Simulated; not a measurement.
## Compressing Li2MnO2: a fit and a missing row

Li2MnO2, P-3m1, a = 3.224 Å, c = 5.323 Å. The structure is a COD entry; whether it is the stable form wasn't checked. The program: PBE+U, PAW, 420 eV, Γ-centred 12×12×6 mesh on 5 atoms, Gaussian smearing 0.02 eV; U_eff Mn 3.90 eV; collinear spin, largest moment 4.3 μB. Shape and atoms are relaxed at each volume; pressure is positive in compression.

| V (Å³/atom) | P (GPa) |
| --- | --- |
| 8.430 | ? |
| 8.718 | 11.89 |
| 9.005 | 7.28 |
| 9.293 | 3.36 |
| 9.580 | 0.00 |
| 9.867 | -2.85 |
| 10.155 | -5.26 |
| 10.538 | -7.85 |

Task: Take V0 = 9.580 Å³/atom, fit the third-order Birch–Murnaghan form to the other rows, and predict the missing pressure.

Result: With the Eulerian strain f = ½[(V0/V)^(2/3) − 1] and y = P/[3f(1 + 2f)^(5/2)], the form is the line y = B0 + 1.5 B0 (B0′ − 4) f. Rows (f, y): 0.03244, 104.4; 0.02106, 103.9; 0.01024, 104.0; -0.00974, 102.5; -0.01906, 101.4; -0.03078, 99.6. Means f = 0.0006933, y = 102.63; Σ(Δf)² = 0.003003, ΣΔfΔy = 0.2162; the slope is their ratio. y = 102.6 + 71.97 f GPa, so B0 = 102.6 GPa and B0′ = 4 + 2 × (71.97)/(3 × 102.6) = 4.47. At V = 8.430, f = 0.04450, y = 105.80 and P = 17.48 GPa. The run gave 17.28 GPa, so the fit is 0.20 GPa too high, a small miss on the scale of the series.

The state reached may not be the lowest one. The cell holds one magnetic atom, so it can only be ferromagnetic; an antiferromagnetic order may lie lower.

Wall times with 5 atoms in the input, where recorded: PBE+U fixed-volume relaxation (7 runs), 55 to 75 s each on one thread (processor not recorded); PBE+U cell relaxation, 68 s on one thread of Arm Neoverse V1. Each time covers all that its run computed. Some hosts were shared, and the program was a development build.
